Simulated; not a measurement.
**An input for TlPF6**

```yaml
crystal:
  lattice:
    - [7.94, 0.0, 0.0]
    - [0.0, 7.94, 0.0]
    - [0.0, 0.0, 7.94]
  atoms:
    - { symbol: Tl, position: [0.5, 0.5, 0.5] }
    - { symbol: Tl, position: [0.0, 0.5, 0.0] }
    - { symbol: Tl, position: [0.0, 0.0, 0.5] }
    - { symbol: Tl, position: [0.5, 0.0, 0.0] }
    - { symbol: P, position: [0.0, 0.0, 0.0] }
    - { symbol: P, position: [0.5, 0.0, 0.5] }
    - { symbol: P, position: [0.5, 0.5, 0.0] }
    - { symbol: P, position: [0.0, 0.5, 0.5] }
    - { symbol: F, position: [0.1313075613, 0.1433892519, 0.9313077344] }
    - { symbol: F, position: [0.3686924387, 0.8566107481, 0.4313077344] }
    - { symbol: F, position: [0.6313075613, 0.3566107481, 0.0686922656] }
    - { symbol: F, position: [0.8686924387, 0.6433892519, 0.5686922656] }
    - { symbol: F, position: [0.9313077344, 0.1313075613, 0.1433892519] }
    - { symbol: F, position: [0.4313077344, 0.3686924387, 0.8566107481] }
    - { symbol: F, position: [0.0686922656, 0.6313075613, 0.3566107481] }
    - { symbol: F, position: [0.5686922656, 0.8686924387, 0.6433892519] }
    - { symbol: F, position: [0.1433892519, 0.9313077344, 0.1313075613] }
    - { symbol: F, position: [0.8566107481, 0.4313077344, 0.3686924387] }
    - { symbol: F, position: [0.3566107481, 0.0686922656, 0.6313075613] }
    - { symbol: F, position: [0.6433892519, 0.5686922656, 0.8686924387] }
    - { symbol: F, position: [0.8686924387, 0.8566107481, 0.0686922656] }
    - { symbol: F, position: [0.6313075613, 0.1433892519, 0.5686922656] }
    - { symbol: F, position: [0.3686924387, 0.6433892519, 0.9313077344] }
    - { symbol: F, position: [0.1313075613, 0.3566107481, 0.4313077344] }
    - { symbol: F, position: [0.0686922656, 0.8686924387, 0.8566107481] }
    - { symbol: F, position: [0.5686922656, 0.6313075613, 0.1433892519] }
    - { symbol: F, position: [0.9313077344, 0.3686924387, 0.6433892519] }
    - { symbol: F, position: [0.4313077344, 0.1313075613, 0.3566107481] }
    - { symbol: F, position: [0.8566107481, 0.0686922656, 0.8686924387] }
    - { symbol: F, position: [0.1433892519, 0.5686922656, 0.6313075613] }
    - { symbol: F, position: [0.6433892519, 0.9313077344, 0.3686924387] }
    - { symbol: F, position: [0.3566107481, 0.4313077344, 0.1313075613] }
kpoints:
  mp_grid: { grid: [3, 3, 3] }
scf:
  occupations: { method: fermi_dirac, width: 0.02 }
hamiltonian:
  xc: pbe
  pseudopotentials: { kind: nc }
output:
  forces: true
  stress: true
  populations: true
  efg: { contact_densities: true }
```

```sh
dft run input.yaml --threads 4 --pin off --max-ram 8192MiB --backend cpu --events-out ev --progress --plain --runs-dir out
```

Problem. What happens when this input is run?

Solution. The input was rejected before any iteration. The program says:

```
Error: output.efg without hamiltonian.pseudopotentials.kind: paw|paw_fr|all_electron or hamiltonian.pseudopotentials.kind: all_electron — the all-electron EFG reconstruction needs the PAW one-centre densities; drop the efg request, or set kind: paw (paw_fr under spin-orbit coupling) (under a functional that reads the kinetic-energy density, kind: paw is refused in some combinations and carries risks of its own in the rest: see hamiltonian.xc for the refusals and hamiltonian.pseudopotentials.kind for the risks, both in the input reference; kind: paw is refused beside gw.static_remainder)
```

Against a sound input the change was `hamiltonian.pseudopotentials`: {kind: paw} → {kind: nc}.

With the sound settings the run converges and gives V_zz (10²¹ V/m²) Tl 0.78 (η 0.00), P -0.054 (η 0.00), F 18.85 (η 0.08). These hold for the positions as typed, which a relaxation reached. Spin–orbit coupling is left out, which by the program's warning shifts gradients at and beside heavy atoms such as Tl by some per cent, and by up to a factor of two.
